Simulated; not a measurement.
A plane-wave DFT run (scalar-relativistic PAW potentials unless the input names others): input and command.

```yaml
crystal:
  lattice:
    - [-7.9524313365, 0.0, 0.0]
    - [0.0, 7.9524313365, 0.0]
    - [0.0, 0.0, -7.9524313365]
  atoms:
    - { symbol: Ti, position: [0.0, 0.5, 0.5], spin: 2.0 }
    - { symbol: Na, position: [0.0, 0.5, 1.0] }
    - { symbol: Na, position: [0.0, 0.0, 0.5] }
    - { symbol: Na, position: [0.0, 0.0, 1.0] }
    - { symbol: Na, position: [0.5, 0.5, 0.5] }
    - { symbol: Na, position: [0.5, 0.5, 1.0] }
    - { symbol: Na, position: [0.5, 0.0, 0.5] }
    - { symbol: Na, position: [0.5, 0.0, 1.0] }
    - { symbol: Nb, position: [0.2501372315, 0.2498627685, 0.2498627685] }
    - { symbol: Nb, position: [0.2501372315, 0.2498627685, 0.7501372315] }
    - { symbol: Nb, position: [0.2501372315, 0.7501372315, 0.2498627685] }
    - { symbol: Nb, position: [0.2501372315, 0.7501372315, 0.7501372315] }
    - { symbol: Nb, position: [0.7498627685, 0.2498627685, 0.2498627685] }
    - { symbol: Nb, position: [0.7498627685, 0.2498627685, 0.7501372315] }
    - { symbol: Nb, position: [0.7498627685, 0.7501372315, 0.2498627685] }
    - { symbol: Nb, position: [0.7498627685, 0.7501372315, 0.7501372315] }
    - { symbol: O, position: [0.2481554124, 0.2518445876, 0.0] }
    - { symbol: O, position: [0.2433038151, 0.2566961849, 0.5] }
    - { symbol: O, position: [0.2481554124, 0.7481554124, 0.0] }
    - { symbol: O, position: [0.2433038151, 0.7433038151, 0.5] }
    - { symbol: O, position: [0.7518445876, 0.2518445876, 0.0] }
    - { symbol: O, position: [0.7566961849, 0.2566961849, 0.5] }
    - { symbol: O, position: [0.7518445876, 0.7481554124, 0.0] }
    - { symbol: O, position: [0.7566961849, 0.7433038151, 0.5] }
    - { symbol: O, position: [0.0, 0.2566961849, 0.2566961849] }
    - { symbol: O, position: [0.0, 0.2566961849, 0.7433038151] }
    - { symbol: O, position: [0.0, 0.7433038151, 0.2566961849] }
    - { symbol: O, position: [0.0, 0.7433038151, 0.7433038151] }
    - { symbol: O, position: [0.5, 0.2518445876, 0.2518445876] }
    - { symbol: O, position: [0.5, 0.2518445876, 0.7481554124] }
    - { symbol: O, position: [0.5, 0.7481554124, 0.2518445876] }
    - { symbol: O, position: [0.5, 0.7481554124, 0.7481554124] }
    - { symbol: O, position: [0.2433038151, 0.5, 0.2566961849] }
    - { symbol: O, position: [0.2433038151, 0.5, 0.7433038151] }
    - { symbol: O, position: [0.2481554124, 0.0, 0.2518445876] }
    - { symbol: O, position: [0.2481554124, 0.0, 0.7481554124] }
    - { symbol: O, position: [0.7566961849, 0.5, 0.2566961849] }
    - { symbol: O, position: [0.7566961849, 0.5, 0.7433038151] }
    - { symbol: O, position: [0.7518445876, 0.0, 0.2518445876] }
    - { symbol: O, position: [0.7518445876, 0.0, 0.7481554124] }
  host:
    lattice:
      - [3.9762156682, 0.0, 0.0]
      - [0.0, 3.9762156682, 0.0]
      - [0.0, 0.0, 3.9762156682]
    atoms:
      - { symbol: Na, position: [0.0, 0.0, 0.0] }
      - { symbol: Nb, position: [0.5, 0.5, 0.5] }
      - { symbol: O, position: [0.5, 0.5, 0.0] }
      - { symbol: O, position: [0.0, 0.5, 0.5] }
      - { symbol: O, position: [0.5, 0.0, 0.5] }
basis:
  ecutwfc: 420
  xc_grid: 2
kpoints:
  mp_grid: { grid: [2, 2, 2], shift: [0.5, 0.5, 0.5], kspacing: 0.3 }
hamiltonian:
  xc: pbe
scf:
  occupations: { method: gaussian, width: 0.01 }
  max_iter: 100
output:
  forces: true
  eigenvalues: true
magnetization:
  spin_polarized: true
```

```bash
dft run input.yaml --threads 4 --pin off --max-ram 6144MiB --backend cpu --events-out ev --progress --plain --runs-dir out
```

Q: What will the program do with this input?

A: The program refuses it, because of a mesh typed together with a spacing (kpoints.mp_grid.kspacing: not typed → 0.3). Without that key it is accepted.

Abridged log:
```
Error: invalid value for `kpoints.mp_grid.kspacing`: mutually exclusive with `grid` — set one or the other
```